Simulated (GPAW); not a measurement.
A run of GPAW 26.7.0:

run.py

```python
from ase import Atoms
from ase.calculators.mixing import SumCalculator
from ase.filters import FrechetCellFilter
from ase.io import write
from ase.optimize import BFGS
from dftd4.ase import DFTD4
from gpaw import GPAW, PW, setup_paths

setup_paths.insert(0, '.')

atoms = Atoms(['Se', 'Zn', 'Zn', 'S'],
              cell=[[3.90928706, 0.0, 0.0],
                    [0.0, 3.90928706, 0.0],
                    [0.0, 0.0, 5.52211514]],
              scaled_positions=[[0.0, 0.0, 0.5],
                                [0.0, 0.5, 0.23693637],
                                [0.5, 0.0, 0.76306363],
                                [0.5, 0.5, 0.0]],
              pbc=True)

calc = GPAW(mode=PW(600),
            xc='PBEsol',
            kpts={'size': (5, 5, 4), 'gamma': True},
            occupations={'name': 'fermi-dirac', 'width': 0.05},
            nbands=31,
            convergence={'density': 1e-05, 'forces': 0.0001},
            maxiter=150,
            txt='gpaw.txt')
atoms.calc = SumCalculator([calc, DFTD4(method='pbesol')])
opt = BFGS(FrechetCellFilter(atoms), trajectory='relax.traj', logfile='-')
done = opt.run(fmax=0.02, steps=60)
calc.write('gs.gpw')
write('result.traj', atoms)
print('Converged:', done)
print('Cell:', atoms.cell.cellpar().round(4))
print('Volume:', round(atoms.get_volume(), 4))
print(atoms.get_scaled_positions().round(5))
```

Potentials or basis: PAW data sets generated in the run's folder for this functional, pw.

Launch:

```bash
$ gpaw-setup -f PBEsol S Se Zn
$ OMP_NUM_THREADS=1 python run.py
```

Hardware: 1 thread of Intel(R) Xeon(R) Platinum 8488C (Sapphire Rapids) (shared host).

Task: Estimate the wall time of this run.

Result: Run time: 73 s on 1 thread of Intel(R) Xeon(R) Platinum 8488C (Sapphire Rapids), with other jobs on the host, peak memory 0.24 GiB. Counts: scf iterations 30, plane waves 2824, bands 31, k points 18, ion steps 3.
